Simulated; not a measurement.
Set up this calculation, as the native input.

| Quantity | Value |
| --- | --- |
| Task | relaxation of cell and atoms |
| Functional | r2SCAN |
| Potentials or basis | built-in PAW |
| Cutoff | 500 eV (not typed: the program's choice for these potentials) |
| k mesh | 10 × 10 × 6 |
| Occupations | fermi-dirac, width 0.05 eV |
| Spin | no spin polarisation |

TaN:

```
CELL_PARAMETERS angstrom
3.05000 0.00000 0.00000
-1.52500 2.64138 0.00000
0.00000 0.00000 4.94000
ATOMIC_POSITIONS crystal
Ta 0.33333 0.66667 0.00000
Ta 0.66667 0.33333 0.50000
N 0.33333 0.66667 0.38500
N 0.66667 0.33333 0.88500
```

These files were run (other wordings do the same):

input.yaml

```yaml
crystal:
  lattice:
    - [3.05000204, 0.0, 0.0]
    - [-1.52500102, 2.64137925, 0.0]
    - [0.0, 0.0, 4.94000153]
  atoms:
    - { symbol: Ta, position: [0.3333333333, 0.6666666667, 0.0] }
    - { symbol: Ta, position: [0.6666666667, 0.3333333333, 0.5] }
    - { symbol: "N", position: [0.3333333333, 0.6666666667, 0.385] }
    - { symbol: "N", position: [0.6666666667, 0.3333333333, 0.885] }
hamiltonian:
  xc: r2scan
  pseudopotentials: { kind: paw }
kpoints:
  mp_grid: { grid: [10, 10, 6] }
scf:
  occupations: { method: fermi_dirac, width: 0.05 }
output:
  forces: true
  stress: true
  eigenvalues: true
relax:
  f_tol: 0.01
  max_steps: 40
  cell: { stress_tol: 0.05 }
```

Potentials or basis: built-in PAW.

Run with:

```console
$ dft run input.yaml --threads 2 --pin off --max-ram 5632MiB --backend cpu --events-out ev --progress --plain --runs-dir out
```

It gave:

- Relaxed volume: 12.95 Å³/atom
- Relaxed cell: a = 3.136 Å, b = 3.136 Å, c = 6.082 Å, α = 90.00°, β = 90.00°, γ = 120.00°
- Space group after relaxing (to 0.05 Å): P6_3mc (No. 186)
- Energy gained by relaxing: 1350.0 meV/atom
- Ionic steps: 13
- Pressure after relaxing: 0.0 GPa
- Band gap on the k mesh: none (metal or under the smearing width)

Caveat: the volume moved by over 15 %; the plane-wave basis is chosen anew once the cell has moved, so the energies of steps on either side of that aren't comparable; the PAW data sets come from PBE, with cores solved anew for the run's functional, which leaves a small shift of forces and pressure.

Wall time 63 s on 2 threads of Arm Neoverse V2 (shared host), peak memory 0.5 GiB.
